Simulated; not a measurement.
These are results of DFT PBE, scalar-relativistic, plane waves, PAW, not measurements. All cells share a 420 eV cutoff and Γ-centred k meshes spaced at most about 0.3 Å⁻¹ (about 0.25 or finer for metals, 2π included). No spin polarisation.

Each guess is relaxed in cell and atoms at zero pressure, on a coarse mesh first where it starts far from rest and then on a converged one. The steps can't lower the symmetry of the start, but it can rise. Energies are static (0 K, no zero-point motion).

This guess for SiTe2 isn't its lowest structure:

```yaml
crystal:
  lattice:
    - [-2.01969, 2.01969, 4.89205]
    - [2.01969, -2.01969, 4.89205]
    - [2.01969, 2.01969, -4.89205]
  atoms:
    - { symbol: Si, position: [0.00000, 0.00000, 0.00000] }
    - { symbol: Te, position: [0.66459, 0.66459, 0.00000] }
    - { symbol: Te, position: [0.33541, 0.33541, 0.00000] }
```

Question: Where does the relaxation end?

Answer: I4/mmm at 26.6 Å³/atom → I4/mmm at 24.9 Å³/atom. Conventional cell: a = 3.640 Å, c = 11.258 Å. Si has 8 Te at 3.04 Å, 4 Si at 3.64 Å and 2 Te at 4.01 Å; Te has 4 Si at 3.04 Å, 1 Te at 3.25 Å, 8 Te at 3.51–3.64 Å and 1 Si at 4.01 Å.

```
Si Te
1.0
    -1.82008    1.82008    5.62901
     1.82008   -1.82008    5.62901
     1.82008    1.82008   -5.62901
Si Te
1 2
Direct
  0.00000 0.00000 0.00000
  0.64422 0.64422 0.00000
  0.35578 0.35578 0.00000
```

Question: How far does this end lie above the lowest form of SiTe2 relaxed in the same way, and what is that form?

Answer: It lies 0.39 eV/atom above the lowest of the 13 forms computed, a structure that the Crystallography Open Database (COD) lists, of the cadmium iodide type. Space group P-3m1 (No. 164), trigonal, a = 3.797 Å, c = 7.296 Å. Si is surrounded by 6 Te at 2.73 Å; Te is surrounded by 3 Si at 2.73 Å. That form has 30.4 Å³/atom and no gap on its mesh, nor has the guess's end. Counting Te atoms around Si (those within 1.25 times the shortest such distance or 1.15 times the sum of covalent radii; the shortest distance is added where it is long for a bond), the guess's end has Si 8 from 3.0 Å and the lowest form has Si 6.

No dispersion correction is applied, so the spacing and binding between layers, chains or molecules are poorly described (P-3m1, I4/mmm), and this can change margins and order among such cells. These runs have no spin–orbit coupling, which can matter for Te. The zero gap of P-3m1 may come from the functional, which often closes small gaps. Some types were kept out of the candidates beforehand, so the set may lack a known form.
